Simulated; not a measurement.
BaPdI₄O₁₂, one structure, two calculations

Cell: a Materials Project structure (computed, not necessarily an observed phase), atoms as given.

```
Ba Pd I O
1.0
     6.01964    0.00000    0.00000
    -2.91912    6.92570    0.00000
    -0.65342   -2.64044    7.71546
Ba Pd I O
1 1 4 12
Direct
  0.02548 0.74379 0.75436
  0.25601 0.74159 0.22610
  0.33073 0.38466 0.92472
  0.33240 0.44200 0.44346
  0.63524 0.08811 0.60128
  0.71204 0.04706 0.09312
  0.14280 0.53369 0.98672
  0.44973 0.38971 0.13823
  0.05824 0.13865 0.84525
  0.11665 0.52897 0.34470
  0.20060 0.45026 0.63920
  0.60959 0.68309 0.52652
  0.32250 0.95451 0.45676
  0.65739 0.34468 0.63238
  0.50656 0.05071 0.79291
  0.37550 0.95302 0.10286
  0.84198 0.08594 0.31619
  0.72067 0.80624 0.97929
```

Atom numbers follow the list; atoms alike are taken as one site, whose name carries the number of the first.

First run. Computed with an electronic-structure code: DFT, PBE, plane waves and PAW, scalar-relativistic, 420 eV cutoff, Γ-centred 4×4×3 k-points, Fermi–Dirac smearing 0.02 eV.

```tsv
site	atom	V_zz (10²¹ V/m²)	η
Ba	1	10.13	0.61
Pd	2	-16.09	0.09
I3	3	-48.3	0.11
I4	4	-50.4	0.02
I5	5	-46.4	0.05
I6	6	-48.9	0.18
O7	7	13.67	0.84
O8	8	13.65	0.19
O9	9	13.97	0.10
O10	10	14.09	0.75
O11	11	13.43	0.14
O12	12	14.77	0.17
O13	13	13.56	0.81
O16	16	13.69	0.69
```

Second run. The same atoms and settings, except that the functional is r2SCAN and the cutoff is 500 eV.

Task: What does the second run give?

Result: 

```tsv
site	atom	V_zz	η	change of V_zz
Ba	1	10.66	0.61	+0.53
Pd	2	-16.20	0.11	-0.11
I3	3	-51.4	0.13	-3.03
I4	4	-53.4	0.02	-2.96
I5	5	-49.5	0.05	-3.17
I6	6	-51.9	0.18	-3.02
O7	7	14.44	0.79	+0.77
O8	8	14.30	0.18	+0.65
O9	9	14.82	0.10	+0.85
O10	10	14.86	0.71	+0.77
O11	11	14.19	0.12	+0.76
O12	12	15.54	0.15	+0.77
O13	13	14.29	0.76	+0.73
O16	16	14.50	0.65	+0.81
```

The largest change of V_zz is on I5, from -46.4 to -49.5. In per cent, |V_zz| changes by +5 on Ba, +1 on Pd, +6 to +7 on I, +5 to +6 on O (all sites that start above 0.5). The table leaves out 4 of the 18 sites, with |V_zz| up to 15.45; their tensors move by 0.78 at most along any direction. The statements above cover all sites.

Without spin–orbit coupling the gradients at and beside I can be off by some per cent, at some sites by more.
For the first run: With these PAW files V_zz is typically within 2 to 3 % of all-electron values, but misses above 10 % occur on Pd.
For the second run: The largest force is 0.9 eV/Å, so the atoms aren't at the calculated equilibrium and relaxing them would move these values. With these PAW files V_zz is typically within 2 to 3 % of all-electron values, but misses above 10 % occur on I, Pd.

Run times: of two timed runs behind this (inputs of 18 atoms), the shorter took 2.1 min of wall time and the longer 4.3 min, on one thread of Intel Xeon Platinum 8259CL (Skylake/Cascade Lake). Launch command: `dft run input.yaml --threads 1 --pin off --max-ram 2560MiB --backend cpu --events-out ev --progress --plain --runs-dir out`. The hosts were shared, and the program was a development build.
